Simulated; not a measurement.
# A series in volume per atom on InP

All results are calculated. Periodic Kohn-Sham DFT of a crystal at fixed atoms; pressure and stress are positive in compression; the energy is the free energy less that of spherical unpolarised free atoms; site moments are those in the method's own spheres, positive along +z.

Cell of the first row (space group Fm-3m, No. 225):
```
InP
1.0
      0.0000     2.7967     2.7967
      2.7967     0.0000     2.7967
      2.7967     2.7967     0.0000
In P
1 1
Direct
  0.00000 0.00000 0.00000
  0.50000 0.50000 0.50000
```

Settings of every row: method all-electron LAPW; functional LDA; relativity scalar; k mesh 11x11x11; filling fermi-dirac; smearing width 0.05 eV; basis error target 1 meV/atom; nucleus gaussian.

Atom start moment: 0 on all atoms.

```
row  volume per atom (Å³)  energy less free atoms (eV/atom)  pressure (GPa)
  1                21.875                           -4.6069          -6.873
  2                 22.34                                 ?               ?
  3                22.806                            -4.561          -8.842
  4                23.038                           -4.5478          -9.259
  5                23.271                           -4.5341          -9.645
  6                23.504                           -4.5198         -10.004
  7                23.737                           -4.5051         -10.336
  8                24.202                           -4.4741         -10.928
  9                24.667                           -4.4416          -11.43
```

Question: what energy less free atoms and pressure should row 2 give?

Worked fit of energy less free atoms. Take u = (V_r/V)^(2/3) − 1 with V_r = 23.388 Å³ an atom, which is twice the finite (Eulerian) strain; such expansions in the strain, on which the Birch-Murnaghan equation of state is built, carry the rest volume and the bulk modulus. The shown rows have u = 0.04559, 0.01694, 0.0101, 0.00335, -0.00329, -0.00983, -0.02255, -0.03487. Least squares give energy less free atoms = −4.52701 − 2.1482 × u + 8.673 × u² eV/atom; a straight line predicts inner rows, each left out in turn, worse (root mean square 0.0045 against 6.8e-05 eV/atom). The rows lie off it by 0.0000, -0.0001, 0.0000, 0.0000, 0.0000, 0.0000, 0.0001, 0.0000. The withheld row has u = 0.03103, so the fit gives −4.52701 − 2.1482 × (0.03103) + 8.673 × (0.03103)² = -4.5853 eV/atom.

The calculation gave -4.5854 eV/atom. The fit lies 0.0001 eV/atom (0.06 % of the column's range) above it, one unit of the last digit.

Worked fit of pressure. Take u = (V_r/V)^(2/3) − 1 with V_r = 23.388 Å³ an atom, which is twice the finite (Eulerian) strain; such expansions in the strain, on which the Birch-Murnaghan equation of state is built, carry the rest volume and the bulk modulus. The shown rows have u = 0.04559, 0.01694, 0.0101, 0.00335, -0.00329, -0.00983, -0.02255, -0.03487. Least squares give pressure = −9.8279 + 54.114 × u + 234.76 × u² GPa; a straight line predicts inner rows, each left out in turn, worse (root mean square 0.12 against 0.0016 GPa). The rows lie off it by 0.000, 0.002, -0.002, -0.001, -0.001, 0.001, 0.001, -0.001. The withheld row has u = 0.03103, so the fit gives −9.8279 + 54.114 × (0.03103) + 234.76 × (0.03103)² = -7.923 GPa.

The calculation gave -7.923 GPa. The fit meets it to the printed digit.

Time and hardware: 9 timed runs behind this (inputs of 2 atoms) needed 7.8 to 11 s of wall time each (median 8 s), on one thread of Intel Xeon Platinum 8488C (Sapphire Rapids). Launch command: `dft run input.yaml --threads 1 --pin off --max-ram 3072MiB --backend cpu --events-out ev --progress --plain --runs-dir out`. The hosts were shared with other jobs. The program was a development build.
